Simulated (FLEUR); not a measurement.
# Co: equation of state with LDA

The system is Co.

```
Co
1.0
     2.47200    0.00000    0.00000
    -1.23600    2.14081    0.00000
     0.00000    0.00000    4.02114
Co
2
Direct
  0.66667 0.33333 0.75000
  0.33333 0.66667 0.25000
```

```json
{
  "Program": "FLEUR MaX-R8.1 (later development tree)",
  "Task": "equation of state",
  "Functional": "LDA",
  "Potentials or basis": "all-electron",
  "Basis": "FLAPW",
  "Kmax": "4.69 1/bohr",
  "k mesh": "12 × 12 × 7",
  "Occupations": "fermi-dirac, width 0.05 eV",
  "Spin": "collinear spin, program default start"
}
```

```json
{
  "Equilibrium volume": "9.98 Å³/atom (rough: see the caveat)",
  "Bulk modulus at fixed shape and positions": "276 GPa (rough)"
}
```

Energy against volume, from the lowest point:
```csv
volume (Å³/atom),energy (meV/atom)
10.002,0.00
10.215,4.49
10.640,32.97
11.066,81.86
11.279,112.49
```

Caveat: the minimum lies near or beyond the end of the volumes run; the cell was scaled at fixed shape and fractional positions, which overstates the stiffness of a crystal with free parameters, most of all of layers and chains.
